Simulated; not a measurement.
**Deforming ZnSe**

```yaml
crystal:
  lattice:
    - [0.00000, 2.83380, 2.83380]
    - [2.83380, 0.00000, 2.83380]
    - [2.83380, 2.83380, 0.00000]
  atoms:
    - { symbol: Zn, position: [0.00000, 0.00000, 0.00000] }
    - { symbol: Se, position: [0.75000, 0.75000, 0.75000] }
```

Atom numbers follow the list: Zn1, Se2.

Conventional cell: a = 5.668 Å, b = 5.668 Å, c = 5.668 Å, α = 90.00°, β = 90.00°, γ = 90.00°. Zn (atom 1) has 4 Se at 2.45 Å as nearest neighbours. Around Se (atom 2) lie 4 Zn at 2.45 Å.

The cell comes from COD entry 9008857, which wasn't checked; take it as a given geometry.

These are results of an electronic-structure code, DFT, LDA, all-electron LAPW, scalar-relativistic, not measurements.

Numerical set-up: a Γ-centred 8×8×8 k mesh, Fermi–Dirac smearing of 0.03 eV, basis error target 1 meV/atom, no spin polarisation.

The unchanged cell is at -3.37 GPa.

Semilocal functionals give too small gaps.

x, y and z are the Cartesian axes of the cell as listed; fractional coordinates follow a strain, and an engineering shear is twice the off-diagonal strain component.

Question: One change gave: energy change +4 meV/atom; stress change (xx, yy, zz, yz, xz, xy) 0.11, 0.11, 0.11, -1.03, -1.03, -1.03 GPa, compression positive; change of the force on Se2 (0.075, 0.075, 0.075) eV/Å; gap on the k mesh 1.03 → 0.99 eV. Which change was it?
A. equal xy, yz and zx engineering shear strains of +2 %
B. equal xy, yz and zx engineering shear strains of +1 %
C. equal xy, yz and zx engineering shear strains of +3 %
D. equal xy, yz and zx engineering shear strains of -3 %
E. equal xy, yz and zx engineering shear strains of -2 %
F. equal xy, yz and zx engineering shear strains of -1 %

Answer: A. For equal xy, yz and zx engineering shear strains of -3 %: energy change +11 meV/atom; stress change (xx, yy, zz, yz, xz, xy) 0.27, 0.27, 0.27, 1.75, 1.75, 1.75 GPa, compression positive; change of the force on Se2 (-0.167, -0.167, -0.167) eV/Å; gap on the k mesh 1.03 → 0.96 eV. For equal xy, yz and zx engineering shear strains of -1 %: energy change +1 meV/atom; stress change (xx, yy, zz, yz, xz, xy) 0.03, 0.03, 0.03, 0.55, 0.55, 0.55 GPa, compression positive; change of the force on Se2 (-0.048, -0.048, -0.048) eV/Å; gap on the k mesh 1.03 → 1.00 eV. For equal xy, yz and zx engineering shear strains of -2 %: energy change +5 meV/atom; stress change (xx, yy, zz, yz, xz, xy) 0.12, 0.12, 0.12, 1.14, 1.14, 1.14 GPa, compression positive; change of the force on Se2 (-0.103, -0.103, -0.103) eV/Å; gap on the k mesh 1.03 → 0.98 eV. For equal xy, yz and zx engineering shear strains of +1 %: energy change +1 meV/atom; stress change (xx, yy, zz, yz, xz, xy) 0.03, 0.03, 0.03, -0.53, -0.53, -0.53 GPa, compression positive; change of the force on Se2 (0.041, 0.041, 0.041) eV/Å; gap on the k mesh 1.03 → 1.01 eV. For equal xy, yz and zx engineering shear strains of +3 %: energy change +9 meV/atom; stress change (xx, yy, zz, yz, xz, xy) 0.24, 0.24, 0.24, -1.51, -1.51, -1.51 GPa, compression positive; change of the force on Se2 (0.104, 0.104, 0.104) eV/Å; gap on the k mesh 1.03 → 0.97 eV.

Time and hardware: 7 timed runs behind this (inputs of 2 atoms) took 12 to 66 s of wall time each (median 44 s), on one thread of various Arm Neoverse and Intel Xeon processors. Launch command: `dft run input.yaml --threads 1 --pin off --max-ram 3072MiB --backend cpu --events-out ev --progress --plain --runs-dir out`. The hosts were shared with other jobs. The program was a development build.
